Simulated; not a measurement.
Runs of the program on CaTl. The structure is cubic, space group Pm-3m (No. 221). Conventional cell: a = 3.847 Å, b = 3.847 Å, c = 3.847 Å, α = 90.00°, β = 90.00°, γ = 90.00°. Tl (site symmetry m-3m) is surrounded by 8 Ca at 3.33 Å. Ca (site symmetry m-3m) has 8 Tl at 3.33 Å as nearest neighbours.

```tsv
task	level	cell	points for each segment of the path	gap on the mesh (eV)	pressure (GPa)	relaxed volume (Å³/atom)
relaxation of cell and atoms	revPBE	relaxed	-	none	0.0	30.64
relaxation of cell and atoms	revPBE+D4	relaxed	-	none	0.0	29.08
band structure	PBE	as given	14	none	1.2	-
single point	PBE	strained by +4 %	-	none	(a)	-
single point	PBE	atoms moved at random, drawn with an rms of 0.05 Å	-	none	1.2	-
relaxation of cell and atoms	revPBE+D3(BJ)	relaxed	-	none	0.0	27.59
single point	PBE	as given	-	none	1.2	-
```

Alike in all rows: potentials or basis built-in PAW; no spin polarisation; k mesh 7 × 7 × 7; cutoff (eV) 420; smearing fermi-dirac 0.05 eV.

Problem. Estimate the missing entries.

Solution. (a) 1.3.

Caveats: the plane-wave basis is chosen anew once the cell has moved, so the energies of steps on either side of that aren't comparable (some runs); the PAW data sets come from PBE, with cores solved anew for the run's functional, which leaves a small shift of forces and pressure (some runs); pairwise dispersion overbinds metals, which lowers pressure and volume (some runs); spin-orbit coupling is left out, which moves the levels of the heavy elements (some runs).

A k mesh can miss the band edges, and the runs leave out spin-orbit coupling on Tl.

A gap of «none» marks a metal or a gap under the smearing width.

Wall-clock times with 2 atoms in the input: PBE band structure, 2.1 s; PBE single point (3 runs), 0.86 to 5.9 s each; revPBE+D3(BJ) cell relaxation, 4.9 s; revPBE+D4 cell relaxation, 5.4 s; revPBE cell relaxation, 6.3 s. They ran on 2 threads of Intel Xeon at 2.7 GHz. The times give a sense of scale, and aren't a controlled comparison. The hosts were shared with other jobs. The program was a development build.
